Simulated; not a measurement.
All numbers below come from an electronic-structure code, DFT PBE, scalar-relativistic, plane waves, PAW. Settings: cutoff 420 eV, Γ-centred meshes spaced at most about 0.3 Å⁻¹, and about 0.25 Å⁻¹ or finer for metals (2π included), Gaussian smearing. No spin polarisation.

These are static total energies at zero pressure.

Question: Which of these relaxed structures of ZrSe3 is the lowest in energy?
A.

Space group Pm-3n (No. 223). a = 5.404 Å, b = 5.404 Å, c = 5.404 Å, α = 90.00°, β = 90.00°, γ = 90.00°
```tsv
atom	site	symmetry	x	y	z
Zr	2a	m-3.	0.0000	0.0000	0.0000
Se	6c	-4m.2	0.0000	0.5000	0.2500
```

B.

Space group Fm-3m (No. 225). a = 6.855 Å, b = 6.855 Å, c = 6.855 Å, α = 90.00°, β = 90.00°, γ = 90.00°
| atom | site | symmetry | x | y | z |
| --- | --- | --- | --- | --- | --- |
| Zr | 4b | m-3m | 0.5000 | 0.0000 | 0.0000 |
| Se | 8c | -43m | 0.2500 | 0.2500 | 0.7500 |
| Se | 4a | m-3m | 0.0000 | 0.0000 | 0.0000 |

Answer: A. The other, B, lies 0.37 eV/atom higher. Forms: A Pm-3n; B BiF3 (D0_3) type, Fm-3m. Counting Se atoms around Zr (those within 1.25 times the shortest such distance or 1.15 times the sum of covalent radii; a plus sign parts nearer from farther groups): A has Zr 12; B has Zr 8+6. Both come from invented guesses. The lowest form computed isn't among them: it has space group P2_1/m (No. 11), 26.5 Å³/atom, is reached from a cell as deposited in COD and lies 0.39 eV/atom below the best shown.

Cells relaxed within their symmetry can be saddle points. Some structure types and database cells were kept out of the candidates from the start, so a known form may be missing.
